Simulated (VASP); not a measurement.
# MgH2 (P4_2/mnm) in VASP: a series of runs, part 3 of 3

VASP 6.6.1. Earlier steps stand in the parts before.

**6. Optical spectrum, PBE**

INCAR reads:

```
  PREC = Accurate
  ENCUT = 520
  EDIFF = 1E-6
  ISMEAR = 0
  SIGMA = 0.03
  LREAL = F
  LASPH = T
  NELM = 80
  ALGO = Fast
  ISIF = 2
  LWAVE = F
  LCHARG = F
  GGA = PE
  LOPTICS = T
  NBANDS = 28
  NEDOS = 1000
  CSHIFT = 0.1
  KPAR = 2
```

KPOINTS reads:

```
regular mesh
0
Gamma
  6 6 10
```

POSCAR reads:

```
MgH2                                    
1.0
    4.4732210778      0.0000000000      0.0000000000
    0.0000000000      4.4732210778      0.0000000000
    0.0000000000      0.0000000000      3.0045388692
  Mg              H             
     2     4
Direct
     0.0000000000000000    0.0000000000000000    0.0000000000000000
     0.5000000000000000    0.5000000000000000    0.5000000000000000
     0.3044202687659876    0.3044202687659876    0.0000000000000000
     0.1955797312340124    0.8044202687659876    0.5000000000000000
     0.6955797312340124    0.6955797312340124    0.0000000000000000
     0.8044202687659876    0.1955797312340124    0.5000000000000000
```

Potentials or basis: VASP PAW PBE potentials, release 64 (Mg, H).

The run is started by

```bash
cat potpaw_PBE.64/Mg/POTCAR potpaw_PBE.64/H/POTCAR > POTCAR
mpirun -np 2 vasp_std > vasp.out
```

OUTCAR:

```text
PREC = Accurate
   ENCUT = 520
   EDIFF = 1E-6
   ISMEAR = 0
   LREAL = F
   LASPH = T
   NELM = 80
   ISIF = 2
   GGA = PE

 ion  position               nearest neighbor table
   1  0.000  0.000  0.000-   3 1.93   5 1.93   4 1.95   6 1.95   4 1.95   6 1.95   2 3.50   2 3.50
                             2 3.50   2 3.50   2 3.50   2 3.50   2 3.50   2 3.50
   2  0.500  0.500  0.500-   4 1.93   6 1.93   5 1.95   3 1.95   3 1.95   5 1.95   1 3.50   1 3.50
                             1 3.50   1 3.50   1 3.50   1 3.50   1 3.50   1 3.50
   3  0.304  0.304  0.000-   1 1.93   2 1.95   2 1.95
   4  0.196  0.804  0.500-   2 1.93   1 1.95   1 1.95
   5  0.696  0.696  0.000-   1 1.93   2 1.95   2 1.95
   6  0.804  0.196  0.500-   2 1.93   1 1.95   1 1.95

  LATTYP: Found a simple tetragonal cell.
 ALAT       =     4.4732210778
 C/A-ratio  =     0.6716723401

  Lattice vectors:

 A1 = (   4.4732210778,   0.0000000000,   0.0000000000)
 A2 = (   0.0000000000,   4.4732210778,   0.0000000000)
 A3 = (   0.0000000000,   0.0000000000,   3.0045388692)

Analysis of symmetry for initial positions (statically):
=====================================================================
 Subroutine PRICEL returns:
 Original cell was already a primitive cell.

 Routine SETGRP: Setting up the symmetry group for a
 simple tetragonal supercell.
[... 673 lines left out ...]
      3.59835      0.87487      1.50227        -0.001246      0.001246      0.000000
 -----------------------------------------------------------------------------------
    total drift:                                0.000000      0.000000      0.000000

  FREE ENERGIE OF THE ION-ELECTRON SYSTEM (eV)
  ---------------------------------------------------
  free  energy   TOTEN  =       -17.6500027253 eV

  energy  without entropy=      -17.6500027253  energy(sigma->0) =      -17.65000273

 electrical conductivity sigma (Mega S m-1) (frequency dependency in vasprun.xml)
  --------------------------------------------------------------------------------------
       0.000       0.000       0.000
       0.000       0.000       0.000
       0.000       0.000       0.000

  frequency dependent IMAGINARY DIELECTRIC FUNCTION (independent particle, no local field effects) density-density
     E(ev)      X         Y         Z        XY        YZ        ZX
  --------------------------------------------------------------------------------------------------------------
     0.00000     0.00000     0.00000     0.00000     0.00000     0.00000     0.00000
     0.43707     0.00611     0.00611     0.00623    -0.00000     0.00000     0.00000
     0.87414     0.01260     0.01260     0.01285    -0.00000     0.00000     0.00000
     1.31120     0.01994     0.01994     0.02031    -0.00000     0.00000     0.00000
     1.74827     0.02873     0.02873     0.02921    -0.00000     0.00000     0.00000
     2.18534     0.03993     0.03993     0.04049    -0.00000     0.00000     0.00000
[... 92 lines left out ...]
    42.83262     0.00051     0.00051     0.00052    -0.00000     0.00000     0.00000
    43.26969     0.00050     0.00050     0.00050    -0.00000     0.00000     0.00000

  frequency dependent      REAL DIELECTRIC FUNCTION (independent particle, no local field effects) density-density
     E(ev)        X           Y           Z          XY          YZ          ZX
  --------------------------------------------------------------------------------------------------------------
     0.00000     3.97430     3.97430     4.05301    -0.00000     0.00000     0.00000
     0.43707     3.98757     3.98757     4.06654    -0.00000     0.00000     0.00000
     0.87414     4.02820     4.02820     4.10798    -0.00000     0.00000     0.00000
     1.31120     4.09883     4.09883     4.17995    -0.00000     0.00000     0.00000
     1.74827     4.20438     4.20438     4.28736    -0.00000     0.00000     0.00000
     2.18534     4.35309     4.35309     4.43837    -0.00000     0.00000     0.00000
[... 92 lines left out ...]
    42.83262     0.89964     0.89964     0.89816     0.00000     0.00000     0.00000
    43.26969     0.90185     0.90185     0.90039     0.00000     0.00000     0.00000

  frequency dependent IMAGINARY DIELECTRIC FUNCTION (independent particle, no local field effects) current-current
     E(ev)      X         Y         Z        XY        YZ        ZX
  --------------------------------------------------------------------------------------------------------------
     0.00000    13.60920    13.60920    13.96940     0.00000     0.00000     0.00000
     0.43707     1.37298     1.37298     1.40924     0.00000     0.00000     0.00000
     0.87414     0.70533     0.70533     0.72383     0.00000     0.00000     0.00000
     1.31120     0.49253     0.49253     0.50527     0.00000     0.00000     0.00000
     1.74827     0.39525     0.39525     0.40522     0.00000     0.00000     0.00000
     2.18534     0.34675     0.34675     0.35512     0.00000     0.00000     0.00000
[... 92 lines left out ...]
    42.83262     0.00005     0.00005     0.00004     0.00000     0.00000     0.00000
    43.26969     0.00004     0.00004     0.00004     0.00000     0.00000     0.00000

  frequency dependent      REAL DIELECTRIC FUNCTION (independent particle, no local field effects) current-current
     E(ev)        X           Y           Z          XY          YZ          ZX
  --------------------------------------------------------------------------------------------------------------
     0.00000     3.97117     3.97117     4.04983     0.00000     0.00000     0.00000
     0.43707     3.98428     3.98428     4.06320     0.00000     0.00000     0.00000
     0.87414     4.02482     4.02482     4.10454     0.00000     0.00000     0.00000
     1.31120     4.09529     4.09529     4.17635     0.00000     0.00000     0.00000
     1.74827     4.20058     4.20058     4.28350     0.00000     0.00000     0.00000
     2.18534     4.34891     4.34891     4.43413     0.00000     0.00000     0.00000
[... 92 lines left out ...]
    42.83262     0.89965     0.89965     0.89817    -0.00000     0.00000     0.00000
    43.26969     0.90186     0.90186     0.90040    -0.00000     0.00000     0.00000
```

OSZICAR:

```text
N       E                     dE             d eps       ncg     rms          rms(c)
DAV:   1     0.728709856717E-01    0.72871E-01   -0.27151E+03  3392   0.217E+02
DAV:   2    -0.182425663694E+02   -0.18315E+02   -0.17659E+02  4228   0.515E+01
DAV:   3    -0.188960618396E+02   -0.65350E+00   -0.64964E+00  4144   0.734E+00
DAV:   4    -0.188987375600E+02   -0.26757E-02   -0.26754E-02  3896   0.471E-01
DAV:   5    -0.188987602164E+02   -0.22656E-04   -0.22656E-04  3936   0.450E-02    0.658E+00
RMM:   6    -0.179694966714E+02    0.92926E+00   -0.15085E-01  3371   0.992E-01    0.344E+00
RMM:   7    -0.176414087026E+02    0.32809E+00   -0.31649E-01  3664   0.149E+00    0.494E-01
RMM:   8    -0.176501032635E+02   -0.86946E-02   -0.15712E-02  3619   0.383E-01    0.109E-01
RMM:   9    -0.176500079492E+02    0.95314E-04   -0.13095E-03  3807   0.100E-01    0.218E-02
RMM:  10    -0.176500049767E+02    0.29725E-05   -0.80554E-05  3809   0.268E-02    0.110E-02
RMM:  11    -0.176500024845E+02    0.24922E-05   -0.15267E-05  3890   0.118E-02    0.752E-04
RMM:  12    -0.176500027253E+02   -0.24088E-06   -0.18757E-06  3605   0.410E-03
   1 F= -.17650003E+02 E0= -.17650003E+02  d E =-.309321E-11
 imaginary and real dielectric function
```

stdout:

```text
POSCAR found type information on POSCAR MgH
 POSCAR found :  2 types and       6 ions
 scaLAPACK will be used
 LDA part: xc-table for (Slater+PW92), standard interpolation
 POSCAR, INCAR and KPOINTS ok, starting setup
 FFT: planning ... GRIDC
 FFT: planning ... GRID_SOFT
 FFT: planning ... GRID
 WAVECAR not read
 entering main loop
 optical routines
 imaginary and real dielectric function
 recalculating local potential from charge density
 direction            1
 direction            2
 direction            3
```

Run time: 17 s. Hardware: 2 MPI ranks of Intel Xeon 6975P-C (Granite Rapids), shared host; peak memory 0.26 GiB.

Results:

```yaml
Free_energy: -17.6500 eV
Pressure: 0.8 GPa
Band_gap_on_the_k_mesh: 3.81 eV, indirect (least direct gap 4.60 eV)
```

Stress tensor (GPa, compression positive):
```
0.90 0.00 0.00
0.00 0.90 0.00
0.00 0.00 0.63
```

Dielectric function (mean over the directions given):
| energy (eV) | real part | imaginary part |
| --- | --- | --- |
| 0.26 | 4.01 | 0.00 |
| 1.22 | 4.11 | 0.02 |
| 2.27 | 4.42 | 0.04 |
| 3.32 | 5.10 | 0.10 |
| 4.37 | 7.00 | 0.38 |
| 5.42 | 9.21 | 5.99 |
| 6.47 | 1.52 | 6.45 |
| 7.43 | -1.17 | 5.33 |
| 8.48 | -2.67 | 2.34 |
| 9.53 | -1.19 | 2.10 |
| 10.58 | -0.97 | 1.08 |
| 11.63 | -0.72 | 0.78 |
| 12.68 | -0.43 | 0.58 |
| 13.64 | -0.05 | 0.46 |
| 14.69 | 0.02 | 0.38 |
| 15.73 | 0.18 | 0.26 |
| 16.78 | 0.27 | 0.21 |
| 17.83 | 0.35 | 0.18 |
| 18.88 | 0.44 | 0.11 |
| 19.93 | 0.49 | 0.16 |

Caveat: spectra need much finer meshes, so this one isn't converged; independent-particle spectra lack excitons.

**7. The runs side by side**

| task | level | potentials or basis | k mesh | further INCAR settings | monkhorst-Pack mesh | gap on the mesh (eV) | pressure (GPa) |
| --- | --- | --- | --- | --- | --- | --- | --- |
| band structure | LDA | VASP PAW LDA potentials, release 64 (Mg, H) | 6 × 6 × 10 | ALGO = Fast; EDIFF = 1e-06 | - | 3.44 | -2.1 |
| band structure | r2SCAN | VASP PAW PBE potentials, release 64 (Mg, H) | 6 × 6 × 10 | ALGO = Normal; EDIFF = 1e-06 | - | 4.43 | -0.4 |
| band structure | TB-mBJ | VASP PAW PBE potentials, release 64 (Mg, H) | 6 × 6 × 10 | ALGO = Normal; EDIFF = 1e-06 | - | 5.73 | - |
| dielectric tensor | PBE | VASP PAW PBE potentials, release 64 (Mg, H) | 8 × 8 × 12 | ALGO = Fast; EDIFF = 1e-08 | yes | - | - |
| optical spectrum | PBE | VASP PAW PBE potentials, release 64 (Mg, H) | 6 × 6 × 10 | ALGO = Fast; EDIFF = 1e-06; NBANDS = 28 | - | 3.81 | 0.8 |

Alike in all rows: no spin polarisation; cell as given; cutoff (eV) 520; smearing gaussian 0.03 eV.

Caveats: the mesh misses the band edges, which the band path finds closer together (some runs); the PAW data sets were made with another functional, which shifts forces and pressure a little (some runs); spectra need much finer meshes, so this one isn't converged (some runs); independent-particle spectra lack excitons (some runs).

Absolute energies hang on the potentials; compare differences alone.
